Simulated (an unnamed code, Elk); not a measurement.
**Core levels of MgRh**

```
CELL_PARAMETERS angstrom
3.09920 0.00000 0.00000
0.00000 3.09920 0.00000
0.00000 0.00000 3.09920
ATOMIC_POSITIONS crystal
Mg 0.00000 0.00000 0.00000
Rh 0.50000 0.50000 0.50000
```

Atom numbers follow the list: Mg1, Rh2.

The cell is COD entry 1539836, as deposited and not checked against the literature; nothing was relaxed.

Spin polarisation is left out, and whether a magnetic state lies lower isn't shown here.

Method: DFT, PBE, all-electron APW+lo, Dirac cores, scalar-relativistic bands in Elk 11.2.3 with local patches.

Numerical set-up: a Γ-centred 11×11×11 k mesh, Fermi–Dirac smearing of 0.0272 eV, R·Kmax = 8 on the mean sphere radius, lmax = 10, no spin polarisation; local orbitals for empty d or f shells were added to the species files; the unnamed code's LAPW agrees with Elk's plain run of this crystal in finding no gap (where the two part, Elk's levels and gaps are left out).

Levels are Kohn–Sham eigenvalues in eV below the Fermi level. Cores are solved by the Dirac equation on point nuclei, without Breit or QED terms; the bands are scalar-relativistic. These are initial-state values: measured binding energies are usually larger (except deep s levels of the heaviest atoms), while splittings and shifts carry over better.

Mg1 (sphere radius 2.14 bohr, 10.58 e inside): 1s 1253.54
Rh2 (sphere radius 2.53 bohr, 43.94 e inside): 1s 23021.8, 2s 3332.6, 2p1/2 3085.2, 2p3/2 2940.5, 3s 591.39, 3p1/2 494.55, 3p3/2 469.67, 3d3/2 298.27, 3d5/2 293.37

What are the spin–orbit splittings of the core shells of Rh2?

2p 144.7 eV, 3p 24.9 eV, 3d 4.9 eV.

Wall times with 2 atoms in the input: unnamed code, 25 s on one thread (processor not recorded). Some hosts were shared, so the times are rough. The unnamed code was a development build.
